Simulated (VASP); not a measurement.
Write the native input for VASP 6.6.1 that does the following.

| Quantity | Value |
| --- | --- |
| Task | single point |
| Functional | PBEsol |
| Potentials or basis | VASP PAW PBE potentials, release 64 (Mg, Na_pv, F) |
| Cutoff | 520 eV |
| k mesh | 7 × 7 × 7 |
| Occupations | fermi-dirac, width 0.05 eV |
| Spin | no spin polarisation |
| Ladder | free |
| Further INCAR settings | ALGO = Normal; EDIFF = 1e-07; NBANDS = 23 |

The structure of NaMgF3 lies in POSCAR:

```
NaMgF3
1.0
    3.9508390000      0.0000000000      0.0000000000
    0.0000000000      3.9508390000      0.0000000000
    0.0000000000      0.0000000000      3.9508390000
Mg Na F
1 1 3
Direct
    0.5000000000      0.5000000000      0.5000000000
    0.0000000000      0.0000000000      0.0000000000
    0.0000000000      0.5000000000      0.5000000000
    0.5000000000      0.0000000000      0.5000000000
    0.5000000000      0.5000000000      0.0000000000
```

The cell comes from a database or a generator and needn't be the stable form of this composition.

These files were run (other wordings do the same):

INCAR

```
PREC     = Accurate       # precision mode
ENCUT    = 520            # plane-wave cutoff, eV
EDIFF    = 1E-7           # SCF threshold, eV
ISMEAR   = -1             # smearing method
SIGMA    = 0.05           # smearing width, eV
LREAL    = False          # projectors in reciprocal space
LASPH    = True           # aspherical terms in the spheres
NELM     = 60             # most SCF steps
ALGO     = Normal         # electronic algorithm
ISIF     = 2              # what is computed and relaxed
LWAVE    = False          # write WAVECAR
LCHARG   = False          # write CHGCAR
GGA      = PS             # functional
NBANDS   = 23             # bands
KPAR     = 2
```

KPOINTS

```
Automatic mesh
0
Gamma
  7 7 7
```

Potentials or basis: VASP PAW PBE potentials, release 64 (Mg, Na_pv, F).

Launch:

```sh
$ cat potpaw_PBE.64/Mg/POTCAR potpaw_PBE.64/Na_pv/POTCAR potpaw_PBE.64/F/POTCAR > POTCAR
$ mpirun -np 2 vasp_std > vasp.out
```

It gave:

```json
{"Pressure": "-2.8 GPa", "Band gap on the k mesh": "5.86 eV, indirect (least direct gap 6.27 eV)"}
```

Caveat: the PAW data sets were made with another functional, which shifts forces and pressure a little; an odd mesh through Γ misses points on the zone boundary, where band edges often lie.

Run time: 13 s on 2 MPI ranks on AMD EPYC 7R13 Processor (Zen 3), with other jobs on the host, peak memory 0.15 GiB a rank.
